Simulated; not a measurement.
LaSb:

```
La Sb
1.0
     0.00000    3.24500    3.24500
     3.24500    0.00000    3.24500
     3.24500    3.24500    0.00000
La Sb
1 1
Cartesian
  0.0000 0.0000 0.0000
  3.2450 3.2450 3.2450
```

Base run:

```yaml
Program: an electronic-structure code
Functional: LDA
Potentials_or_basis: all-electron LAPW, scalar-relativistic
Cutoff: 162 eV (chosen from the basis error)
Basis_error_allowed: 0.001 eV/atom
k_mesh: 7 × 7 × 7
Occupations: fermi-dirac, width 0.05 eV
Spin: no spin polarisation
```

Its results: pressure -2.3 GPa.

Q: The run is repeated on the same cell with these changes: functional from LDA to PBEsol. What comes out?

A: Pressure -0.9 GPa.

PBEsol binds less tightly than LDA, so the same cell stands under more pressure.

Time and hardware: of two timed runs behind this (inputs of 2 atoms), the shorter needed 7.1 s of wall time and the longer 7.2 s, on 2 threads of Arm Neoverse V1. The hosts were shared, so the times are rough. The program was a development build.
